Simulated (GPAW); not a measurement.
HfRu in GPAW: convergence with k mesh

Crystal: HfRu.

```
CELL_PARAMETERS angstrom
3.23300 0.00000 0.00000
0.00000 3.23300 0.00000
0.00000 0.00000 3.23300
ATOMIC_POSITIONS crystal
Hf 0.00000 0.00000 0.00000
Ru 0.50000 0.50000 0.50000
```

* Program: GPAW 26.7.0
* Task: elastic constants
* Functional: revPBE
* Dispersion: D3(op)
* Potentials or basis: the program's PAW data sets (release 1.2.1) made for this functional, other valence
* Cutoff: 450 eV
* Basis: pw
* k mesh: 2 × 2 × 2
* Occupations: fermi-dirac, width 0.05 eV
* Spin: no spin polarisation

These are the settings of the first run; the series varies k mesh, with any setting tied to it.

Hardware: 1 thread of Arm Neoverse V1 (shared host).

**Question.** The values tried are 2 × 2 × 2, 3 × 3 × 3, 4 × 4 × 4, 5 × 5 × 5, 6 × 6 × 6, 7 × 7 × 7, 9 × 9 × 9, loosest first. From which on does the gap on the mesh stay within 0.01 eV of the tightest run that finished?

**Answer.** From 4 × 4 × 4 on.

```tsv
k mesh	energy less the tightest run, at zero smearing (meV/atom)	gap on the mesh (eV)	SCF cycles	CPU time (s)	peak memory (GiB)
2 × 2 × 2	809.77	0.000	15	25	0.19
3 × 3 × 3	-107.73	0.985	11	20	0.18
4 × 4 × 4	65.25	0.000	11	37	0.21
5 × 5 × 5	-24.95	0.000	11	41	0.2
6 × 6 × 6	28.40	0.000	12	74	0.25
7 × 7 × 7	-4.92	0.000	11	68	0.23
9 × 9 × 9	0.00	0.000	11	140	0.29
```

Not settled before the last step: the energy (to 1 meV/atom). Meshes of other sizes hit other points, so gaps and Fermi surfaces needn't settle smoothly. The tightest run that finished is the yardstick and may itself not be fully converged.

Caveat, for the tightest run too: the density grid can change from cell to cell, which puts small steps into energies and stress; elastic constants of metals need much finer meshes, so these are rough. The run has no spin-orbit coupling, so splittings on Hf are missing.
